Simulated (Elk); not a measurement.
Doping HfTe2 through the nuclear charge of Hf

In a virtual crystal each site holds one averaged atom with a fractional nuclear charge, a model of a random alloy or of doping without local disorder.

The cell is held:

```
cell (Å)
  3.9924 0.0000 0.0000
  -1.9962 3.4575 0.0000
  0.0000 0.0000 7.0324
atom  nuclear charge  fractional position
  1  72.00  0.0000 0.0000 0.0000
  2  52.00  0.3333 0.6667 0.2473
  3  52.00  0.6667 0.3333 0.7527
```

The cell is Materials Project entry mp-32887, used as a structure alone.

Level of theory: DFT with PBE, scalar-relativistic, in Elk 11.2.3 (with local patches); a Γ-centred 9×9×5 k mesh, Fermi–Dirac smearing of 0.054 eV, R·Kmax = 7.5, lmax = 8, sphere radii Hf 2.68, Te 2.49 bohr, no spin polarisation. all-electron APW+lo with Dirac cores.

Spin–orbit coupling is left out of the bands (the Dirac cores keep it), which matters for the heavy atoms. Elk's basis wasn't converged run by run.

Atom 1 changes charge, and the electrons follow. A fractional atom takes the basis of the next heavier element. The Te 4p3/2 level counts as depth below the Fermi level (valence top where gapped). N(EF) comes from the interpolated density of states, gaps from the mesh and a band path.

| charges | gap (eV) | N(EF), interpolated DOS (states/eV/atom) | sphere electrons − Z, atom 1 | interstitial electrons | Te 4p3/2 (eV) |
| --- | --- | --- | --- | --- | --- |
| 71.70 (Lu–Hf) | 0.00 | ? | -2.010 | 6.585 | 105.52 |
| 71.80 (Lu–Hf) | 0.00 | 0.17 | -2.029 | 6.602 | 105.74 |
| 72.00 (Hf) | 0.00 | 0.15 | -2.053 | 6.633 | 106.03 |
| host + -0.20 e on a uniform background | 0.00 | 0.17 | -2.083 | 6.531 | 105.75 |

Task: Fill in "N(EF), interpolated DOS (states/eV/atom)" for the row "71.70 (Lu–Hf)".

Result: 0.29.

Task: Test the rigid-band picture on the row 71.80 (Lu–Hf).

Result: It removes 0.20 electrons a cell. With a mean N(EF) of 0.48 states/eV a cell, rigid bands would move the Fermi level by -0.41 eV. The Te 4p3/2 level deepens by -0.29 eV. The two needn't agree, since the added charge also shifts the potential at the watched atom.

Run times: 4 timed runs behind this (inputs of 3 atoms) took 44 to 49 s of wall time each, on one thread of Intel Xeon Gold 6455B (Sapphire Rapids). Launch command: `OMP_NUM_THREADS=1 elk`. The machines were shared with other jobs, which can slow a run.
